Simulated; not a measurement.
**Replacing Cl by Br in CsCdCl3**

```
CELL_PARAMETERS angstrom
3.77510 6.53866 0.00000
-3.77510 6.53866 0.00000
0.00000 0.00000 6.58679
ATOMIC_POSITIONS crystal
Cs 0.33330 0.33340 0.63360
Cs 0.66660 0.66670 0.13360
Cd 0.00000 0.00000 0.37840
Cd 0.00000 0.00000 0.87840
Cl 0.33195 0.83403 0.63210
Cl 0.16597 0.16598 0.13210
Cl 0.83403 0.33195 0.63210
Cl 0.66805 0.16597 0.13210
Cl 0.83403 0.83403 0.63210
Cl 0.16598 0.66805 0.13210
```

All energies were calculated with an electronic-structure code (r2SCAN; 500 eV; 4×4×4 Γ-centred mesh; gaussian occupations of width 0.042 eV). Spin: none. Single points at fixed atoms.

Now every Cl is replaced by Br on the same fractional sites, and the cell goes from 32.52 to 34.35 Å³ an atom (a = 7.689 Å, b = 7.689 Å, c = 6.708 Å, α = 90.00°, β = 90.00°, γ = 60.00°; 4×4×4 Γ-centred mesh, fermi-dirac occupations of width 0.100 eV).

Question: How do gap, charges, pressure and binding respond?

Answer: The runs give:

```tsv
quantity	CsCdCl3	CsCdBr3
gap on the mesh (eV)	4.01	3.62
pressure (GPa)	-2.3	0.6
formation energy (eV/atom)	-1.772	-1.499
```

Mean Bader charges in e: Cl -0.70 becomes Br -0.65; Cs +0.90 → +0.88, Cd +1.19 → +1.07. Br is less electronegative than Cl (Pauling 2.96 against 3.16); its site moves by +0.05 e an atom, and Cd by -0.12. The gap on the mesh goes from 4.01 to 3.62 eV. At these unrelaxed cells the formation energy of CsCdCl3 is the lower, by 0.27 eV an atom.

Origins: CsCdCl3, a known structure type with other elements put in, at an estimated volume; CsCdBr3, a database entry at a slightly scaled volume. An invented cell need not be a known compound.

Caveats: atoms and cells are not relaxed; pressure is positive in compression; a dash marks a value that doesn't apply or isn't given.

Cost: of two timed runs behind this (inputs of 10 atoms), the shorter took 2 min of wall time and the longer 5 min, on one thread (processor not recorded). The program was a development build.
